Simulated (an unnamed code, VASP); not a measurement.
ZrS: VASP beside the unnamed code

```
Zr S
1.0
     0.00000    2.62500    2.62500
     2.62500    0.00000    2.62500
     2.62500    2.62500    0.00000
Zr S
1 1
Cartesian
  0.0000 0.0000 0.0000
  2.6250 2.6250 2.6250
```

Alike in both runs: task relaxation of cell and atoms; functional LDA; k mesh 9 × 9 × 9; occupations fermi-dirac, width 0.05 eV; no spin polarisation.

```csv
,VASP,unnamed code
version,VASP 6.6.1,unnamed code
potentials or method,"VASP PAW LDA potentials, release 64 (Zr_sv, S)",unnamed-code PAW
plane-wave cutoff (eV),600,420
valence electrons in the cell,18,18
```

VASP gave:

* gap on the k mesh at the Fermi level, each at its own relaxed structure (eV): none
* relaxed volume (Å³/atom): 16.94
* relaxed cell length with the largest relative difference (Å): 3.632
* energy change over the relaxation (meV/atom): -34

Q: What did the unnamed code give for the same quantities?

A: gap on the k mesh at the Fermi level, each at its own relaxed structure (eV): none; relaxed volume (Å³/atom): 16.91; relaxed cell length with the largest relative difference (Å): 3.630; energy change over the relaxation (meV/atom): -36.

A gap of «none» marks a metal or a gap that the smearing closes.

Caveats: the bands computed are all filled at some k points, so no gap is given (VASP); the plane-wave basis is chosen anew once the cell has moved, so the energies of steps on either side of that aren't comparable (unnamed code); the PAW data sets come from PBE, with cores solved anew for the run's functional, which leaves a small shift of forces and pressure (unnamed code). LDA usually gives volumes a few per cent too small. Zero-point motion and thermal expansion aren't in these numbers.

Run times:

|  | VASP | unnamed code |
| --- | --- | --- |
| wall time | not given | 3.7 s |
| run on | 1 core | 2 threads |
| processor | Intel Xeon 6975P-C (Granite Rapids) | Arm Neoverse V2 |
| launch command | `mpirun -np 1 vasp_std > vasp.out` | `dft run input.yaml --threads 2 --pin off --max-ram 5632MiB --backend cpu --events-out ev --progress --plain --runs-dir out` |

Each run was timed once on a host shared with other jobs, which can slow it. The unnamed code's time covers its whole relaxation, of 6 steps. The unnamed code was a development build.
